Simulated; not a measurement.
Ga2Se3: Br on a Se site

All numbers below come from DFT PBEsol, scalar-relativistic, plane waves, PAW. (420 eV cutoff, 2×2×2 k-mesh, Gaussian smearing of 0.01 eV, collinear spin in charge 0 alone)

Host crystal, relaxed:

```
Ga Se
1.0
    -1.91349    5.75987    2.76977
     1.91349   -5.75987    2.76977
     1.91349    5.75987   -2.76977
Ga Se
2 3
Direct
  0.66995 0.00977 0.66017
  0.34960 0.00977 0.33983
  0.38603 0.22993 0.15610
  0.07383 0.22993 0.84390
  0.77060 0.27060 0.50000
```

Supercell of 45 atoms, rows in host cell vectors: 0 -3 -3; 1 0 1; -2 0 1. Atoms relax at the host's cell, keeping the symmetry that the supercell leaves at the site. The cell is small, so energies carry finite-size errors of tenths of an eV. The host's Kohn–Sham gap is 0.51 eV. Atoms are taken from and returned to the elements' standard states. Charged cells are corrected for image charges with the computed static dielectric tensor (mean 11.8) and aligned with the host's potential at far atoms (alignment terms reach 0.05 eV). No band-filling term is added, and the Fermi level counts from the host's valence band top.

Starting moments were lost in some runs.

Defect: Br on a Se site at (0.386, 0.230, 0.156) of the host cell.

**Question.** What is the formation energy of the neutral defect?

**Answer.** 1.11 eV.

**Question.** Does the neutral defect carry a moment, and how do its surroundings relax?

**Answer.** It adds no moment. The nearest neighbours before are 1 Ga at 2.44 Å, 2 Ga at 2.46 Å; after relaxation the atoms near the site are 1 Ga at 2.61 Å, 2 Ga at 2.65 Å; the largest move is 0.28 Å.

**Question.** Charges +1, 0, -1 were computed. Which is stable where in the gap?

**Answer.** Among the charges computed the stable one is +1 at the valence band top and stays so across the gap. In charge 0, -1 the extra carrier would gain by moving to a band edge of the host, so it isn't bound in the gap. In charge 0, -1 the cell has partly filled bands: a level of the defect may be part filled, the carrier may sit in the host's bands, or levels may cross between the k points, so transitions that involve it are doubtful. Other sites of the defect weren't tried. Levels between neighbouring charges: (+1/0) 0.58 eV, (0/-1) 1.07 eV.

Cost: 7 of the runs behind this (inputs of 3 to 45 atoms) needed 4.8 s to 7.7 min of wall time each (median 48 s), on 1 to 4 threads of Arm Neoverse V2 or Intel Xeon 6975P-C (Granite Rapids), where recorded. Among them: PBEsol single point, 48 s on 4 threads; PBEsol relaxation (3 runs), 2.2 to 7.7 min each on 4 threads. Launch command of the longest: `dft run input.yaml --threads 4 --pin off --max-ram 10240MiB --backend cpu --events-out ev --progress --plain --runs-dir out`. The times give a sense of scale, and aren't a controlled comparison. Some machines were shared, and the program was a development build.
